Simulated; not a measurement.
# Cu2S (Fm-3m): convergence with n extra bands

Aim: find how far n extra bands must go before the results for Cu2S settle, at PBEsol. This setting moves, with any that are tied to it; all else stays.

All numbers are computed with an electronic-structure code; they aren't measurements. Logs are shortened: lines on timing, memory, paths and dates and some standing lists are left out, and cuts for length are marked.

**1. Starting point**

It takes space group Fm-3m (No. 225, cubic). The conventional cell has a = 5.553 Å, b = 5.553 Å, c = 5.553 Å, α = 90.00°, β = 90.00°, γ = 90.00°. Cu (site symmetry -43m) is surrounded by 4 S at 2.40 Å. S (site symmetry m-3m) is surrounded by 8 Cu at 2.40 Å.

The cell comes from a database or a generator and needn't be the stable form of this composition.

**2. With n extra bands 1**

The input, input.yaml:

```yaml
crystal:
  lattice:
    - [0.0, 2.776478, 2.776478]
    - [2.776478, 0.0, 2.776478]
    - [2.776478, 2.776478, 0.0]
  atoms:
    - { symbol: Cu, position: [0.25, 0.25, 0.25] }
    - { symbol: Cu, position: [0.75, 0.75, 0.75] }
    - { symbol: S, position: [0.0, 0.0, 0.0] }
hamiltonian:
  xc: pbesol
  pseudopotentials: { kind: paw }
kpoints:
  mp_grid: { grid: [7, 7, 7] }
scf:
  occupations: { method: gaussian, width: 0.05 }
  n_extra_bands: 1
output:
  forces: true
  stress: true
  eigenvalues: true
```

Potentials or basis: built-in PAW.

Launch:

```sh
$ dft run input.yaml --threads 2 --pin off --max-ram 5632MiB --backend cpu --events-out ev --progress --plain --runs-dir out
```

Standard output:

```text
Warning: RAYON_NUM_THREADS=2 ignored (pool sized by the plan → 2); use --threads N
scf.n_extra_bands = 1 over 22 filled bands (N_el = 44.0): the run solves 23 bands
Engine: dft, aarch64-unknown-linux-gnu
Pseudopotentials: kind: paw
Pseudopotential: Cu, paw, valence charge 19, recommended cutoff 420 eV (normal), Cu.paw
Pseudopotential: S, paw, valence charge 6, recommended cutoff 420 eV (normal), S.paw
Functional definition: PBEsol
  exchange = pbesol_x
  correlation = pbesol_c
Crystal: 3 atoms, lattice volume = 42.807 Å³
Basis set: ecut = 420 eV, 869 PW (Γ), exchange–correlation on 54×54×54 points (8 copies of the dense FFT grid, shifted against one another)
Bands: 23, of which v1, the nominal top of the filled ones, is band 22 counted from 1 (21 counted from 0)
Symmetry: 48 space group operations
Space group: Fm-3m (ITA 225), of the structure as read, at distance tolerance 3.5e-5 Å
k-points: 20 of 343
Non-local potential: Cu, projectors of the file, l = 0: 3, l = 1: 2, l = 2: 3, l = 3: 1
Non-local potential: S, projectors of the file, l = 0: 2, l = 1: 2, l = 2: 2
PAW form: soft (Blöchl's): semilocal exchange-correlation on the pseudo side does not see the compensation charge
PAW frozen core: Cu, regenerated for the run's functional, and the local potential with it (the file was generated under x = pbe(κ = 0.804, μ = 0.2195149727645171), c = pbe(β = 0.06672455060314922))
PAW frozen core: S, regenerated for the run's functional, and the local potential with it (the file was generated under x = pbe(κ = 0.804, μ = 0.2195149727645171), c = pbe(β = 0.06672455060314922))
PAW one-centre angular grid: Cu, 590 points (default); XC on 64 Gauss nodes
PAW one-centre angular grid: S, 110 points (default); XC on 64 Gauss nodes
Initial density: superposition of atomic densities (neutral atoms: chi_scale 0, normalization atom), corrected by the library's trained network
Initial wavefunctions: pseudopotential atomic-orbital guess
Functional: x = pbesol(κ = 0.804, μ = 0.12345679012345678), c = pbesol(β = 0.046)
SCF iter   1: F=—  HF=-14062.661329 eV  |F-HF|=—  |Δ(HF+E_count)|=         —  Δρ=1.45e-2  dr2=5.56e-2  ethr=1.77e-3  ⟨swp⟩=5.0  Hψ=1721  notcnv=0
preconditioner: auto → none  [insulator: Δε(μ)=0.115 eV  Ē_g=5.953 eV  σ=0.050 eV  W_gap=0.66  n_scr=14 (ndim 8)  ℏωp=30.0 eV  f_vac=0.047  D(μ)=0.19/eV (n_scr^D=0)  ε∞_Penn≈26.5]
SCF iter   2: F=—  HF=-14062.663355 eV  |F-HF|=—  |Δ(HF+E_count)|=   2.03e-3  Δρ=1.58e-2  dr2=6.45e-2  ethr=1.26e-4  ⟨swp⟩=2.2  Hψ=1021  notcnv=0
SCF iter   3: F=—  HF=-14062.647516 eV  |F-HF|=—  |Δ(HF+E_count)|=   1.58e-2  Δρ=4.66e-3  dr2=5.75e-3  ethr=1.26e-4  ⟨swp⟩=2.1  Hψ=752  notcnv=0
SCF iter   4: F=—  HF=-14062.646494 eV  |F-HF|=—  |Δ(HF+E_count)|=   1.02e-3  Δρ=1.12e-3  dr2=2.68e-4  ethr=1.31e-5  ⟨swp⟩=2.5  Hψ=824  notcnv=0
SCF iter   5: F=—  HF=-14062.646506 eV  |F-HF|=—  |Δ(HF+E_count)|=   1.21e-5  Δρ=1.11e-4  dr2=3.09e-6  ethr=6.09e-7  ⟨swp⟩=2.0  Hψ=638  notcnv=0
SCF iter   6: F=—  HF=-14062.646484 eV  |F-HF|=—  |Δ(HF+E_count)|=   2.22e-5  Δρ=7.58e-6  dr2=2.46e-8  ethr=2.27e-10  ⟨swp⟩=3.5  Hψ=2102  notcnv=0
SCF iter   7: F=-14062.646484 eV  HF=-14062.646484 eV  |F-HF|=5.57e-10  |Δ(HF+E_count)|=   3.58e-9  Δρ=1.33e-6  dr2=1.08e-9  ethr=5.60e-11  ⟨swp⟩=2.0  Hψ=1444  notcnv=0
SCF 1 converged in 7 iterations: F = -14062.646484 eV  dr2 = 1.08e-9
SCF converged after 7 iterations
Free energy (F): -14062.646484 eV
Harris-Foulkes:  -14062.646484 eV  (|F-HF|=5.57e-10)
Internal energy: -14062.646259 eV  (E = F + TS)
E sigma→0 (E₀):  -14062.646372 eV
Entropy (-TS):   -0.000225 eV (-0.075 meV/atom)
Fermi energy:    12.905383 eV
--- Per-component energies (eV) ---
  E_band       = -835.624606
  E_kinetic    = 708.921044
  E_local      = -9829.761275  (includes V_loc(G=0)·N_el)
  E_nonlocal   = 832.107120
  E_hartree    = 4352.375901
  E_xc         = -272.073479
  E_vxc        = -315.480966  (∫ρ·V_xc dr)
  E_paw        = -3854.407549  (= ΣΔE_a)
  E_vpaw       = -936.163284  (= ΣTr[D̂ρ^β])
  E_aug_tail   = 0.000453  (compensation charges beyond the density's cutoff)
  E_ewald      = -6000.282829
  E_core_change = 0.474354  (= ΣΔE_core)
  E_smearing   = -0.000225  (= −TS)
  E_closure    = 0.000000  (closes the sum)
  Σ components = -14062.646484   (vs F -14062.646484, Δ=0.00e0)
--- Forces (eV/Å), atoms counted from 1 ---
  atom   1  Cu     0.00000000    -0.00000000     0.00000000
  atom   2  Cu     0.00000000     0.00000000     0.00000000
  atom   3  S     -0.00000000    -0.00000000    -0.00000000
  max |Σ_I F_I| component: 2.31e-18 eV/Å
--- Stress (GPa, compression-positive) ---
       -4.701755       0.000000      -0.000000
        0.000000      -4.701755      -0.000000
       -0.000000      -0.000000      -4.701755
  P = ⅓ Tr σ = -4.7018 GPa (-47.018 kbar)
--- Band table (eV; the first three rows and the last of 20) ---
  k-point 0: bands = ["-99.3077", "-99.3035", "-56.8703", "-56.8703", "-56.8703", "-56.8522", "-56.8522", "-56.8522", "-2.5585", "7.1106", "7.1106", "7.1106", "9.0634", "9.0634", "10.5412", "10.5412", "10.5412", "11.0112", "11.0112", "11.8895", "12.8902", "12.8902", "12.8902"]
  k-point 1: bands = ["-99.3075", "-99.3037", "-56.8694", "-56.8694", "-56.8694", "-56.8531", "-56.8531", "-56.8531", "-2.4118", "6.7073", "7.1520", "7.1520", "9.1337", "9.1337", "10.4263", "10.4685", "10.4685", "10.8663", "10.8663", "11.6400", "12.7087", "12.7087", "13.0799"]
  k-point 2: bands = ["-99.3069", "-99.3042", "-56.8671", "-56.8669", "-56.8669", "-56.8558", "-56.8556", "-56.8556", "-2.0469", "5.8719", "7.2479", "7.2479", "9.3436", "9.3436", "10.1676", "10.2587", "10.2587", "10.5367", "10.5367", "10.9093", "12.4703", "12.4703", "13.3197"]
  k-point 19: bands = ["-99.3056", "-99.3054", "-56.8734", "-56.8719", "-56.8639", "-56.8588", "-56.8509", "-56.8495", "-1.3714", "5.7924", "6.1278", "7.3421", "9.2640", "9.5053", "9.5389", "10.0920", "10.1334", "10.2528", "10.3948", "10.4391", "11.2189", "11.2904", "15.7741"]
```

Wall time 1.1 s (2 threads of Arm Neoverse V1, shared host); peak memory 0.3 GiB.

Results:

| Property | Result |
| --- | --- |
| Free energy | -14062.6465 eV |
| Pressure | -4.7 GPa |
| Band gap on the k mesh | none (metal or under the smearing width) |

**3. With n extra bands 2**

input.yaml: that of step 2 with these lines changed.

```diff
@@ -16,3 +16,3 @@
   occupations: { method: gaussian, width: 0.05 }
-  n_extra_bands: 1
+  n_extra_bands: 2
 output:
```

Potentials or basis: built-in PAW.

Launch:

```sh
$ dft run input.yaml --threads 2 --pin off --max-ram 5632MiB --backend cpu --events-out ev --progress --plain --runs-dir out
```

Wall time 0.96 s (2 threads of Arm Neoverse V1, shared host); peak memory 0.3 GiB.

Results:

| Quantity | Value |
| --- | --- |
| Free energy | -14062.6465 eV |
| Pressure | -4.7 GPa |
| Band gap on the k mesh | none (metal or under the smearing width) |

**4. With n extra bands 4**

input.yaml: that of step 3 with these lines changed.

```diff
@@ -16,3 +16,3 @@
   occupations: { method: gaussian, width: 0.05 }
-  n_extra_bands: 2
+  n_extra_bands: 4
 output:
```

Launch:

```sh
$ dft run input.yaml --threads 2 --pin off --max-ram 5632MiB --backend cpu --events-out ev --progress --plain --runs-dir out
```

It took 0.99 s on 2 threads of Arm Neoverse V1, shared host; peak memory 0.3 GiB.

What came out:

```yaml
Free_energy: -14062.6465 eV
Pressure: -4.7 GPa
Band_gap_on_the_k_mesh: none (metal or under the smearing width)
```

**5. With n extra bands 8**

input.yaml: that of step 4 with these lines changed.

```diff
@@ -16,3 +16,3 @@
   occupations: { method: gaussian, width: 0.05 }
-  n_extra_bands: 4
+  n_extra_bands: 8
 output:
```

Launch:

```sh
$ dft run input.yaml --threads 2 --pin off --max-ram 5632MiB --backend cpu --events-out ev --progress --plain --runs-dir out
```

Run time: 1.1 s. Hardware: 2 threads of Arm Neoverse V1, shared host; peak memory 0.3 GiB.

It converged, with:

```
Free energy            : -14062.6465 eV
Pressure               : -4.7 GPa
Band gap on the k mesh : none (metal or under the smearing width)
```

**6. With n extra bands 16**

input.yaml: that of step 5 with these lines changed.

```diff
@@ -16,3 +16,3 @@
   occupations: { method: gaussian, width: 0.05 }
-  n_extra_bands: 8
+  n_extra_bands: 16
 output:
```

Potentials or basis: built-in PAW.

Launch:

```sh
$ dft run input.yaml --threads 2 --pin off --max-ram 5632MiB --backend cpu --events-out ev --progress --plain --runs-dir out
```

It took 1.2 s on 2 threads of Arm Neoverse V1, shared host; peak memory 0.3 GiB.

The run converged. Its results:

- Free energy: -14062.6465 eV
- Pressure: -4.7 GPa
- Band gap on the k mesh: none (metal or under the smearing width)

**7. With n extra bands 32**

input.yaml: that of step 6 with these lines changed.

```diff
@@ -16,3 +16,3 @@
   occupations: { method: gaussian, width: 0.05 }
-  n_extra_bands: 16
+  n_extra_bands: 32
 output:
```

Launch:

```sh
$ dft run input.yaml --threads 2 --pin off --max-ram 5632MiB --backend cpu --events-out ev --progress --plain --runs-dir out
```

It took 1.5 s on 2 threads of Arm Neoverse V1, shared host; peak memory 0.31 GiB.

It converged, with:

```yaml
Free_energy: -14062.6465 eV
Pressure: -4.7 GPa
Band_gap_on_the_k_mesh: none (metal or under the smearing width)
```

**8. Result**

```csv
n extra bands,"energy less the tightest run, at zero smearing (meV/atom)",SCF cycles,CPU time (s),peak memory (GiB)
1,0.00,7,2,0.3
2,0.00,7,1.7,0.3
4,0.00,7,1.8,0.3
8,0.00,7,2,0.3
16,0.00,7,2.2,0.3
32,0.00,7,2.8,0.31
```

Against the tightest run, the energy stays within 1 meV/atom from 1 on. The tightest run that finished is the yardstick and may itself not be fully converged.

Caveats: the run has no spin polarisation; the PAW data sets come from PBE, with cores solved anew for the run's functional, which leaves a small shift of forces and pressure.
